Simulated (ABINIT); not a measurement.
Runs of ABINIT 10.8.3 (patched build) on MgO2. The structure is cubic, space group Pa-3 (No. 205). Conventional cell: a = 4.829 Å, b = 4.829 Å, c = 4.829 Å, α = 90.00°, β = 90.00°, γ = 90.00°. Mg (site symmetry -3) has 6 O at 2.07 Å as nearest neighbours. O (site symmetry 3) is surrounded by 1 O at 1.50 Å. The cell is a database's computed one.

| level | potentials or basis | k mesh | mesh quality | gap on the mesh (eV) | pressure (GPa) | largest force (eV/Å) |
| --- | --- | --- | --- | --- | --- | --- |
| LDA | JTH PAW LDA v2.0 | 5 × 5 × 5 | not flagged | (b) | -5.5 | 0.61 |
| LDA | JTH PAW LDA v2.0 | 2 × 2 × 2 | coarse | 3.83 | -5.4 | 0.61 |
| PBEsol | JTH PAW PBE v2.0 | 2 × 2 × 2 | coarse | 3.93 | 0.5 | 0.40 |
| LDA | JTH PAW LDA v2.0 | 4 × 4 × 4 | not flagged | (a) | -5.5 | 0.61 |

Alike in all rows: task single point; no spin polarisation; cell as given; cutoff (eV) 626; smearing fermi-dirac 0.05 eV.

Problem. Fill in the values left out.

Solution. (a) 3.76; (b) 3.78.

Caveats: some runs use coarse meshes; the atomic spheres overlap; an odd mesh through Γ misses points on the zone boundary, where band edges often lie (some runs); the PAW data sets were made with another functional, which shifts forces and pressure a little (some runs).

Runs at the PBE level aren't shown here.

Wall-clock times with 12 atoms in the input: PBEsol single point, 62 s; LDA single point (3 runs), 23 s to 2 min each. They ran on one thread of Arm Neoverse V1. Launch command: `abinit run.abi > log 2>&1`. This isn't a like-for-like benchmark. The hosts were shared with other jobs.
